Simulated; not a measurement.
Structure: a 28-atom cell of Ge3N4 (P31c) from a materials database, at its r2SCAN minimum. Space group P31c (No. 159), trigonal; conventional cell a = 8.215 Å, c = 5.940 Å, 12.40 Å³ an atom. Ge is surrounded by 4 N at 1.82–1.84 Å; Ge is surrounded by 4 N at 1.84–1.85 Å; N is surrounded by 3 Ge at 1.82–1.84 Å; N is surrounded by 3 Ge at 1.84–1.85 Å; N is surrounded by 3 Ge at 1.83 Å; N is surrounded by 3 Ge at 1.84 Å.

```xyz
28
Lattice="8.2148 0.0000 0.0000 -4.1074 7.1142 0.0000 0.0000 0.0000 5.9399" Properties=species:S:1:pos:R:3 pbc="T T T"
Ge    0.3348    1.8025    0.1391
Ge    1.6685    4.0609    4.3191
Ge    1.3936    1.1912    3.1090
Ge   -1.4247    3.6388    4.3191
Ge    5.7758    3.0533    1.3492
Ge    6.4863    0.6113    3.1090
Ge    2.3789    6.5029    0.1391
Ge    3.8637    0.5855    1.3492
Ge   -0.2437    6.5287    4.3191
Ge    4.4422    5.3117    3.1090
Ge    2.6826    3.4754    1.3492
Ge   -2.7137    5.9230    0.1391
N     1.4943    7.0916    4.5729
N    -2.7813    4.8625    4.5729
N     2.3280    4.6689    5.9362
N    -1.2279    2.7637    5.9362
N     1.3261    2.2517    1.6030
N     6.4353    2.4453    2.9663
N     5.6017    0.0226    1.6030
N     0.0000    0.0000    0.1446
N    -1.1000    6.7958    5.9362
N     1.2870    2.2743    4.5729
N     5.3944    4.8399    1.6030
N     2.8794    4.3505    2.9663
N     0.0000    0.0000    3.1146
N     4.1074    2.3714    0.9873
N     3.0074    0.3184    2.9663
N     0.0000    4.7428    3.9572
```

3 runs of a PAW code on this cell differ in the functional (and in the settings that go with it). Levels are in eV from each run's valence top; v1 is the last filled band, c1 the first empty one.

Run A, mean stress -0.7 GPa (compression positive):

| point | v5 | v3 | v1 | c1 | c2 | c3 |
| --- | --- | --- | --- | --- | --- | --- |
| Γ | -0.65 | -0.62 | -0.05 | 3.80 | 5.42 | 5.42 |
| M | -0.76 | -0.63 | 0.00 | 5.11 | 5.33 | 5.47 |
| K | -0.87 | -0.64 | 0.00 | 5.53 | 5.53 | 5.61 |
| A | -0.75 | -0.75 | -0.56 | 5.91 | 5.91 | 6.63 |

Run B, mean stress +6.4 GPa (compression positive):

| point | v5 | v3 | v1 | c1 | c2 | c3 |
| --- | --- | --- | --- | --- | --- | --- |
| Γ | -0.64 | -0.60 | -0.04 | 2.30 | 3.90 | 3.90 |
| M | -0.72 | -0.61 | 0.00 | 3.56 | 3.77 | 3.95 |
| K | -0.84 | -0.61 | 0.00 | 3.95 | 3.95 | 4.02 |
| A | -0.74 | -0.74 | -0.52 | 4.29 | 4.29 | 5.00 |

Run C, mean stress 0.0 GPa (compression positive):

| point | v5 | v3 | v1 | c1 | c2 | c3 |
| --- | --- | --- | --- | --- | --- | --- |
| Γ | -0.64 | -0.63 | -0.05 | 2.77 | 4.43 | 4.43 |
| M | -0.74 | -0.62 | 0.00 | 4.09 | 4.31 | 4.49 |
| K | -0.86 | -0.63 | 0.00 | 4.49 | 4.49 | 4.57 |
| A | -0.75 | -0.75 | -0.54 | 4.84 | 4.84 | 5.59 |

Question: Match the runs to PBE, r2SCAN, HSE06.

Answer: A is HSE06, B is PBE, C is r2SCAN. In order of the gap: PBE 2.30, r2SCAN 2.77, HSE06 3.80 eV. The stress vanishes for r2SCAN, which relaxed the cell.

Spin-unpolarised throughout; all numbers are computed.

Spin-orbit coupling is left out.

The stress of a hybrid is loosely converged in these runs.

The meshes of the hybrids are coarse, so their gaps aren't converged to the digits shown.

Wall times with 28 atoms in the input: r2SCAN single point, 5.9 s; PBE band structure, 8.2 s; PBE relaxation, 14 s; r2SCAN relaxation, 17 s; HSE06 single point, 2.7 min. They ran on one NVIDIA H100 GPU, with 4 threads of AMD EPYC 7R13 (Zen 3). Each time covers all that its run computed. The hosts were shared with other jobs. The program was a development build.
